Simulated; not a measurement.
# MgCrF6 single point

input.yaml

```yaml
crystal:
  lattice:
    - [5.166426, 0.0, 0.0]
    - [-2.583213, 4.474261, 0.0]
    - [0.0, -2.982837, 4.445907]
  atoms:
    - { symbol: Cr, position: [0.0, 0.0, 0.0] }
    - { symbol: F, position: [0.245, 0.9, 0.76] }
    - { symbol: F, position: [0.86, 0.105, 0.76] }
    - { symbol: F, position: [0.655, 0.515, 0.76] }
    - { symbol: F, position: [0.755, 0.1, 0.24] }
    - { symbol: F, position: [0.14, 0.895, 0.24] }
    - { symbol: F, position: [0.345, 0.485, 0.24] }
    - { symbol: Mg, position: [0.5, 0.0, 0.5] }
  symmetry: { tolerance: 0.0003 }
kpoints:
  mp_grid: { grid: [6, 6, 6], shift: [0, 0, 0] }
magnetization:
  spin_polarized: false
scf:
  occupations: { method: fermi_dirac }
  lower_state_search: "off"
  max_iter: 200
hamiltonian:
  pseudopotentials: { kind: paw }
  xc: pbe
basis:
  ecutwfc: 420
  fft_grid_basis: typed
output:
  forces: true
  stress: true
  eigenvalues: true
  bader: true
  populations: true
  elf: true
  write_potential: true
  volumetric_format: npy
  dos:
    e_range: [-12, 8]
    de: 0.05
    projected: { site_lists: { Cr: [Cr], F: [F], Mg: [Mg] } }
checkpoint:
  read: saved_state
```

The run starts from an earlier solution of this cell. 

Excerpt of what it printed:

```
Warning: crystal.lattice misses the space group found at crystal.symmetry.tolerance 3.0e-4 in a digit that the deck types, which is why this is a warning: making the lattice exact moves one of its numbers by a whole unit of that number's last typed decimal, or more. The operation that it misses by the most changes a squared length by the fraction 2.36e-6.
Pseudopotentials: kind: paw
Pseudopotential: Cr, paw, valence charge 14, recommended cutoff 420 eV (normal), Cr.paw
Pseudopotential: F, paw, valence charge 7, recommended cutoff 420 eV (normal), F.paw
Pseudopotential: Mg, paw, valence charge 10, recommended cutoff 420 eV (normal), Mg.paw
Functional definition: PBE
  exchange = pbe_x(kappa = kappa, mu = beta*pi^2/3)
  correlation = pbe_c(beta = beta)
Crystal: 8 atoms, lattice volume = 102.771 Å³
Basis set: ecut = 420 eV, 1989 PW (Γ), exchange–correlation on 72×72×72 points (8 copies of the dense FFT grid, shifted against one another)
Bands: 41, of which v1, the nominal top of the filled ones, is band 33 counted from 1 (32 counted from 0)
Symmetry: 6 space group operations
Space group: R-3 (ITA 148), of the structure as read, at distance tolerance 1.4e-3 Å
k-points: 40 of 216
Initial density: read from a saved state, or passed on in memory by an earlier SCF of this step, an earlier step, the calling program or the single point that the run made first
Functional: x = pbe(κ = 0.804, μ = 0.2195), c = pbe(β = 0.0667)
Free energy (F): -10157.1892 eV
Harris-Foulkes:  -10157.1892 eV  (|F-HF|=5.95e-10)
Internal energy: -10156.8246 eV  (E = F + TS)
E sigma→0 (E₀):  -10157.0069 eV
Entropy (-TS):   -0.3646 eV (-45.575 meV/atom)
Fermi energy:    3.2556 eV
--- Per-component energies (eV) ---
  E_band       = -1022.1042
  E_kinetic    = 1647.0344
  E_local      = -7773.3469  (includes V_loc(G=0)·N_el)
  E_nonlocal   = 610.0120
  E_hartree    = 2985.7583
  E_xc         = -643.7448
  E_vxc        = -824.0960  (∫ρ·V_xc dr)
  E_paw        = -2684.6599  (= ΣΔE_a)
  E_vpaw       = -653.2368  (= ΣTr[D̂ρ^β])
  E_aug_tail   = 0.0129  (compensation charges beyond the density's cutoff)
  E_ewald      = -4297.8906
  E_smearing   = -0.3646  (= −TS)
--- Forces (eV/Å), atoms counted from 1 ---
  atom   1  Cr     0.0000     0.0000     0.0000
  atom   2  F     -0.8304    -0.2086     0.4775
  atom   3  F      0.5959    -0.6149     0.4775
  atom   4  F      0.2345     0.8235     0.4775
  atom   5  F      0.8304     0.2086    -0.4775
  atom   6  F     -0.5959     0.6149    -0.4775
  atom   7  F     -0.2345    -0.8235    -0.4775
  atom   8  Mg     0.0000     0.0000     0.0000
--- Stress (GPa, compression-positive) ---
       -3.6485       0.0000       0.0000
        0.0000      -3.6485       0.0000
        0.0000       0.0000      -2.5609
  P = ⅓ Tr σ = -3.2860 GPa (-32.860 kbar)
--- Löwdin populations: 8 sites ---
  site symbol       q [e]
     0     Cr     12.3677
     1      F      7.5078
     2      F      7.5078
     3      F      7.5078
     4      F      7.5078
     5      F      7.5078
     6      F      7.5078
     7     Mg      8.3235
  spilling = 0.0040 (of n_electrons = 66.0000)
--- Bader charges: 8 sites ---
  site symbol  charge [e]  shift [e]
     0     Cr      2.1929     0.0042
     1      F     -0.6637     0.0017
     2      F     -0.6637     0.0017
     3      F     -0.6637     0.0017
     4      F     -0.6637     0.0017
     5      F     -0.6637     0.0017
     6      F     -0.6637     0.0017
     7     Mg      1.7891     0.0058
```

Origin: a database entry at a rescaled volume. Caveats: no spin polarisation, so a magnetic state may lie lower.

The run behind this (8 atoms in its input) took 57 s of wall time on one thread (processor not recorded). The program was a development build.
